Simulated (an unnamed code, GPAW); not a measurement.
## A script for HgBr2 (GLLB-SC)

These are simulated results from GPAW 26.7.0, not measurements. The cell began as a measured structure and was relaxed with r2SCAN+rVV10 in plane waves (unnamed code). All runs are without spin polarisation.

Space group Cmc2_1 (No. 36), orthorhombic; a = 4.409 Å, b = 6.858 Å, c = 12.515 Å in the conventional setting, 31.54 Å³ an atom. Around Hg lie 2 Br at 2.50 Å; around Br lie 1 Hg at 2.50 Å.

GLLB-SC is a model potential. Its fundamental gap is the Kohn-Sham gap plus a derivative discontinuity, which the script evaluates at the band edges among the listed k points. Its total energy isn't variational and serves nothing here.

The script, run.py:

```python
import json
from ase import Atoms
from gpaw import GPAW, PW, FermiDirac

atoms = Atoms(['Hg', 'Hg', 'Br', 'Br', 'Br', 'Br'],
              cell=[[2.20451038, -3.42922783, 0.0], [2.20451038, 3.42922783, 0.0], [0.0, 0.0, 12.51520218]],
              scaled_positions=[[0.838068956, 0.161931044, 0.495997654], [0.161931044, 0.838068956, 0.995997654], [0.111877069, 0.888122931, 0.364380888], [0.888122931, 0.111877069, 0.864380888], [0.435925296, 0.564074704, 0.127621457], [0.564074704, 0.435925296, 0.627621457]],
              pbc=True)
calc = GPAW(mode=PW(400), xc='GLLBSC', kpts={'size': (4, 4, 2), 'gamma': True},
            occupations=FermiDirac(0.02), maxiter=100, legacy_gpaw=True, txt='gpaw.txt')
atoms.calc = calc
res = {'energy': atoms.get_potential_energy(force_consistent=True)}
res['electrons'] = calc.get_number_of_electrons()
res['k'] = calc.get_ibz_k_points().tolist()
res['levels'] = [calc.get_eigenvalues(kpt=i).tolist() for i in range(len(res['k']))]
points = [[0.0, 0.0, 0.0], [0.5, -0.5, 0.0], [0.646683, -0.353317, 0.0], [0.353317, 0.353317, 0.0], [0.0, 0.0, -0.5], [0.353317, 0.353317, -0.5], [0.646683, -0.353317, -0.5], [0.5, -0.5, -0.5], [0.5, 0.0, 0.0], [0.338542, -0.338542, 0.0]]
bands = calc.fixed_density(kpts=points, symmetry='off', nbands=round(res['electrons']) // 2 + 6, convergence={'bands': -2}, txt='bands.txt')
res['points'] = [bands.get_eigenvalues(kpt=i).tolist() for i in range(len(points))]
homo, lumo = bands.get_homo_lumo()
potential = calc.hamiltonian.xc.response.calculate_discontinuity_potential(homo, lumo)
res['discontinuity'] = bands.hamiltonian.xc.response.calculate_discontinuity(potential)
json.dump(res, open('results.json', 'w'))
print('free energy (eV):', round(res['energy'], 5))
```

Command: `python run.py`.

The log gpaw.txt, trimmed of paths, versions and times, then the last line on the terminal. An iter line gives the energy in eV and the logarithms of the changes of orbitals (plane waves alone) and density (c: converged):

```
___ ___ ___ _ _ _
 |   |   |_  | | | |

 | | | | | . | | | |

 |__ |  _|___|_____|  26.7.0
 |___|_|

Input parameters:
  kpts: {gamma: True,
         size: (4, 4, 2)}
  maxiter: 100
  mode: {ecut: 400.0,
         name: pw}
  occupations: {fixmagmom: False,
                name: fermi-dirac,
                width: 0.02}
  xc: GLLBSC

System changes: positions, numbers, cell, pbc, initial_charges, initial_magmoms

Initialize ...

species:
  Hg:
    name:    Mercury
    Z:       80.0
    valence: 18
    core:    62
    charge:  0.0  # [|e|]
    compensation charges:
      type: gauss
      rc: 0.41  # [Å]
      lmax: 2
    cutoffs:
      filter: 2.17  # [Å]
      core: 2.06  # [Å]
    projectors
    | kind |    occ | energy [eV] | rcut [Å] |

    |------|--------|-------------|----------|

    |   6s |  2.000 |      -9.684 |    1.307 |

    |   5p |  6.000 |     -69.468 |    1.291 |

    |   6p |  0.000 |      -3.089 |    1.291 |

    |   5d | 10.000 |     -13.011 |    1.302 |

    |    s |        |      17.527 |    1.307 |

    |    d |        |      14.201 |    1.302 |

    Using partial waves for Hg as LCAO basis

  Br:
    name:    Bromine
    Z:       35.0
    valence: 7
    core:    28
    charge:  0.0  # [|e|]
    compensation charges:
      type: gauss
      rc: 0.35  # [Å]
      lmax: 2
    cutoffs:
      filter: 1.98  # [Å]
      core: 2.38  # [Å]
    projectors
    | kind |    occ | energy [eV] | rcut [Å] |

    |------|--------|-------------|----------|

    |   4s |  2.000 |     -23.401 |    1.111 |

    |   4p |  5.000 |     -11.410 |    1.111 |

    |    s |        |       3.810 |    1.111 |

    |    p |        |      15.801 |    1.111 |

    |    d |        |       0.000 |    1.111 |

    Using partial waves for Br as LCAO basis

Reference energy: -1349446.684942  # eV

Spin-paired calculation

Convergence criteria:
 Maximum [total energy] change in last 3 cyles: 0.0005 eV / valence electron
 Maximum integral of absolute [dens]ity change: 0.0001 electrons / valence electron
 Maximum integral of absolute [eigenst]ate change: 4e-08 eV^2 / valence electron
 Maximum number of scf [iter]ations: 100
 (Square brackets indicate name in SCF output, whereas a 'c' in
 the SCF output indicates the quantity has converged.)

Symmetries present (total): 2

  ( 1  0  0)  ( 0 -1  0)
  ( 0  1  0)  (-1  0  0)
  ( 0  0  1)  ( 0  0  1)

32 k-points: 4 x 4 x 2 Monkhorst-Pack grid + [1/8,1/8,1/4]
14 k-points in the irreducible part of the Brillouin zone
       k-points in crystal coordinates                weights
   0:     0.00000000    0.00000000    0.00000000          1/32
   1:     0.00000000    0.00000000    0.50000000          1/32
   2:     0.25000000   -0.25000000    0.00000000          2/32
   3:     0.25000000   -0.25000000    0.50000000          2/32
   4:     0.25000000    0.00000000    0.00000000          4/32
   5:     0.25000000    0.00000000    0.50000000          4/32
   6:     0.25000000    0.25000000    0.00000000          2/32
   7:     0.25000000    0.25000000    0.50000000          2/32
   8:     0.50000000    0.00000000    0.00000000          2/32
   9:     0.50000000    0.00000000    0.50000000          2/32
          ...
  13:     0.50000000    0.50000000    0.50000000          1/32

Wave functions: Plane wave expansion
  Cutoff energy: 400.000 eV
  Number of coefficients (min, max): 3424, 3469
  Pulay-stress correction: 0.000000 eV/Ang^3 (de/decut=0.000000)
  Using FFTW library
  ScaLapack parameters: grid=1x1, blocksize=None
  Wavefunction extrapolation:
    Improved wavefunction reuse through dual PAW basis

Occupation numbers: Fermi-Dirac:
  width: 0.0200  # eV

Eigensolver
   Davidson(niter=2)

Densities:
  Coarse grid: 20*20*60 grid
  Fine grid: 40*40*120 grid
  Total Charge: 0.000000

Density mixing:
  Method: separate
  Backend: msr1
  Linear mixing parameter: 0.05
  old densities: 10
  Width of damping distribution: 1.1
  Damping of long wavelength oscillations: 20

Hamiltonian:
  XC and Coulomb potentials evaluated on a 40*40*120 grid
  Using the GLLBSC Exchange-Correlation functional
  External potential:
    NoExternalPotential

XC parameters: GLLBSC functional being used consists of
  -----------------------------------------------------------------------
  | Weight | Module     | Description                                   |

  -----------------------------------------------------------------------
  |  1.000 | SCREENING  | GGA_X_PBE_SOL with 2 nearest neighbor stencil |

  |  1.000 | RESPONSE   | eps=0.0500 eV                                 |

  |  1.000 | XC         | GGA_C_PBE_SOL with 2 nearest neighbor stencil |

  -----------------------------------------------------------------------

Total number of cores used: 1

Number of atoms: 6
Number of atomic orbitals: 40
Number of bands in calculation: 40
Number of valence electrons: 64
Bands to converge: occupied

... initialized

Initializing position-dependent things.

Density initialized from atomic densities
Creating initial wave functions:
  40 bands from LCAO basis set
Positions:
   0 Hg     2.204510   -2.318631    6.207511    ( 0.0000,  0.0000,  0.0000)
   1 Hg     2.204510    2.318631   12.465112    ( 0.0000,  0.0000,  0.0000)
   2 Br     2.204510    2.661924    4.560300    ( 0.0000,  0.0000,  0.0000)
   3 Br     2.204510   -2.661924   10.817902    ( 0.0000,  0.0000,  0.0000)
   4 Br     2.204510    0.439454    1.597208    ( 0.0000,  0.0000,  0.0000)
   5 Br     2.204510   -0.439454    7.854809    ( 0.0000,  0.0000,  0.0000)

Unit cell:
           periodic     x           y           z      points  spacing
  1. axis:    yes    2.204510   -3.429228    0.000000    20     0.1854
  2. axis:    yes    2.204510    3.429228    0.000000    20     0.1854
  3. axis:    yes    0.000000    0.000000   12.515202    60     0.2086

  Lengths:   4.076698   4.076698  12.515202
  Angles:   90.000000  90.000000 114.529387

Effective grid spacing dv^(1/3) = 0.1990

iter:   1   -14.475525
iter:   2   -14.416698   -0.86  -1.26
iter:   3   -27.922352    0.00  -1.23
iter:   4   -12.149480   -0.22  -1.15
iter:   5   -12.790798   -1.71  -1.33
iter:   6   -12.367198   -1.96  -1.32
iter:   7   -11.964184   -1.53  -1.19
iter:   8   -12.000475   -2.24  -1.83
iter:   9   -11.904693   -3.03  -2.48
iter:  10   -11.958860   -3.44  -2.40
iter:  11   -12.059429   -3.82  -2.43
iter:  12   -12.077877   -4.47  -3.01
iter:  13   -12.106830   -4.79  -3.11
iter:  14   -12.105652c  -5.71  -4.05c
iter:  15   -12.106968c  -6.12  -4.20c
iter:  16   -12.105447c  -6.77  -4.34c
iter:  17   -12.105812c  -7.32  -4.71c
iter:  18   -12.105770c  -7.95c -5.05c

Converged after 18 iterations.

Energy contributions relative to reference atoms: (reference = -1349446.684942)

Kinetic:       +222.111355
Potential:     -201.731692
External:        +0.000000
XC:             -27.766196
Entropy (-ST):   -0.000000
Local:           -4.719237
SIC:             +0.000000
--------------------------
Free energy:    -12.105770
Extrapolated:   -12.105770

GLLBSC response reference energy: -0.78681 eV (from HOMO)

Showing only first 2 kpts
 Kpt  Band  Eigenvalues  Occupancy
  0    30     -0.84982    2.00000
  0    31     -0.80614    2.00000
  0    32      1.86569    0.00000
  0    33      2.94081    0.00000

  1    30     -0.78678    2.00000
  1    31     -0.78678    2.00000
  1    32      2.40188    0.00000
  1    33      2.40188    0.00000

Fermi level: 1.45003

Gap: 2.652 eV
Transition (v -> c):
  (s=0, k=1, n=31, [0.00, 0.00, 0.50]) -> (s=0, k=0, n=32, [0.00, 0.00, 0.00])
Direct/indirect transitions are different
Direct gap: 2.672 eV
Transition at: (s=0, k=0, n=31, [0.00, 0.00, 0.00])

free energy (eV): -12.10577
```

The gap in the log is over the mesh alone; results.json adds the listed points. GLLB-SC gives a gap of 3.80 eV (2.645 eV Kohn-Sham over the listed points plus 1.150 eV discontinuity). On the same cell, plane-wave PBE (unnamed code, 8×8×2 k points and the special points) gives a gap of 2.20 eV and r2SCAN a gap of 2.62 eV; on shared hosts these took about 34 and 68 core-seconds on the 6-atom cell. Spin-orbit coupling, left out in all these runs, can cut or reorder the gap by tenths of an eV, up to about 1 eV with Pb or Bi.

Spin-orbit coupling is left out; in compounds of Pb, Bi, Tl or Hg it can lower a gap by up to about 1 eV, split its edges or invert the bands.
